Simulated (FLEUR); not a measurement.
Crystal: HgS.

```
CELL_PARAMETERS angstrom
0.00000 2.79076 2.79076
2.79076 0.00000 2.79076
2.79076 2.79076 0.00000
ATOMIC_POSITIONS crystal
Hg 0.00000 0.00000 0.00000
S 0.50000 0.50000 0.50000
```

Measurements of this composition are mostly on another form, of space group No. 152.

```yaml
Program: FLEUR MaX-R8.1 (later development tree)
Task: single point
Functional: PBE
Potentials_or_basis: all-electron
Basis: FLAPW
Kmax: 4.41 1/bohr
k_mesh: 8 × 8 × 8
Occupations: fermi-dirac, width 0.05 eV
Spin: no spin polarisation
Gmax: 13.7 1/bohr
Muffin-tin_radii: Hg 2.52, S 2.22 bohr
lmax: Hg 10, S 9
Local_orbitals_a_species: Hg 5, S 4
Max_iterations: 60
Mixing_factor: 0.05
Mixer: Anderson
Mixer_history: 15
Density_convergence: 1e-05 me/bohr^3
```

On this cell: largest force zero by symmetry; band gap on the k mesh none (metal or under the smearing width).

The same run follows on a disturbed copy (atoms moved at random, drawn with an rms of 0.05 Å):

```xyz
2
Lattice="0.0000 2.7908 2.7908 2.7908 0.0000 2.7908 2.7908 2.7908 0.0000" Properties=species:S:1:pos:R:3 pbc="T T T"
Hg    0.0177   -0.0342   -0.0201
S     2.7819    2.8129    2.7833
```

Problem. What does the disturbed cell give?

Solution. The energy (extrapolated to zero smearing) moves by +1.6 meV/atom; largest force 0.097 eV/Å; band gap on the k mesh none (metal or under the smearing width).

Forces on the atoms (eV/Å):
```
Hg  -0.039  0.086  0.019
S    0.039 -0.086 -0.019
```

Of two timed runs behind this (PBE single point; inputs of 2 atoms), the shorter took 71 s of wall time and the longer 24 min, on one thread of Arm Neoverse V1. Launch command: `inpgen -f crystal.txt -profile fastHighL; fleur_MPI`. The hosts were shared with other jobs.
